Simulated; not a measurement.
Crystal: NaNiO2.

```
CELL_PARAMETERS angstrom
1.47259 0.85020 5.17285
-1.47259 0.85020 5.17285
0.00000 -1.70040 5.17285
ATOMIC_POSITIONS crystal
Ni 0.00000 0.00000 0.00000
Na 0.50000 0.50000 0.50000
O 0.73103 0.73103 0.73103
O 0.26897 0.26897 0.26897
```

Measurements of this composition are mostly on another form, of space group No. 12.

Base run:

- Program: an electronic-structure code
- Functional: r2SCAN
- Potentials or basis: all-electron LAPW, scalar-relativistic
- Cutoff: 395 eV (chosen from the basis error)
- Basis error allowed: 0.002 eV/atom
- k mesh: 10 × 10 × 10
- Occupations: fermi-dirac, width 0.05 eV
- Spin: collinear spin, ferromagnetic start
- Starting moments: [1.0, 0.0, 0.0, 0.0] μB

Its results: pressure 0.1 GPa; net moment 1.00 μB per cell; site moments Ni +0.99; Na +0.01; O -0.00 μB; largest force 0.032 eV/Å.

**Question.** The run is repeated on the same cell with these changes: functional from r2SCAN to LDA. What comes out?

**Answer.** Pressure -7.9 GPa; net moment 1.00 μB per cell; site moments Ni +0.72; Na +0.01; O +0.12 μB; largest force 0.529 eV/Å.

Caveats: a cell with one magnetic atom can't hold antiferromagnetic order, which such compounds often take.

Wall times with 4 atoms in the input: LDA band structure, 37 s; r2SCAN band structure, 48 s. They ran on 4 threads of Arm Neoverse V2. Launch command: `dft run input.yaml --threads 4 --pin off --max-ram 12288MiB --backend cpu --events-out ev --progress --plain --runs-dir out`. Each time covers all that its run computed. The hosts were shared, and the program was a development build.
